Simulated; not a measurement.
# Compressing W3N4

Level of theory: DFT PBE, scalar-relativistic, plane waves, PAW. Settings: 420 eV cutoff, 8×8×8 k-mesh, Gaussian smearing of 0.10 eV, no spin polarisation.

Starting point, cell and atoms relaxed:

```xyz
7
Lattice="4.2161 0.0000 0.0000 0.0000 4.2161 0.0000 0.0000 0.0000 4.2161" Properties=species:S:1:pos:R:3 pbc="T T T"
W     2.1081    2.1081    0.0000
W     0.0000    2.1081    2.1081
W     2.1081    0.0000    2.1081
N     2.1081    2.1081    2.1081
N     2.1081    0.0000    0.0000
N     0.0000    2.1081    0.0000
N     0.0000    0.0000    2.1081
```

Cell and atoms are relaxed at each pressure within the symmetry of the start, at zero temperature, so transitions that lower the symmetry aren't seen. The k-mesh given is that at zero pressure and may differ at others.

Spin–orbit coupling is left out, which can shift energies with elements as heavy as these.

(1) Give the structure at 15 GPa.

Results:

(1)
```xyz
7
Lattice="4.1609 0.0000 0.0000 0.0000 4.1609 0.0000 0.0000 0.0000 4.1609" Properties=species:S:1:pos:R:3 pbc="T T T"
W     2.0805    2.0805    0.0000
W     0.0000    2.0805    2.0805
W     2.0805    0.0000    2.0805
N     2.0805    2.0805    2.0805
N     2.0805    0.0000    0.0000
N     0.0000    2.0805    0.0000
N     0.0000    0.0000    2.0805
```
Symmetry: Pm-3m, No. 221, cubic system. The conventional cell has a = 4.161 Å, b = 4.161 Å, c = 4.161 Å, α = 90.00°, β = 90.00°, γ = 90.00°. W (site symmetry 4/mmm) has 6 N at 2.08 Å as nearest neighbours. N (site symmetry m-3m) is surrounded by 6 W at 2.08 Å. Around N (site symmetry 4/mmm) lie 4 W at 2.08 Å.

Run times: 6 of the runs behind this (inputs of 7 atoms) took 14 to 39 s of wall time each (median 19 s), on 2 threads of Intel Xeon Platinum 8259CL (Skylake/Cascade Lake). For example: PBE cell relaxation, 14 s. Launch command: `dft run input.yaml --threads 2 --pin off --max-ram 5120MiB --backend cpu --events-out ev --progress --plain --runs-dir out`. The hosts were shared with other jobs. The program was a development build.
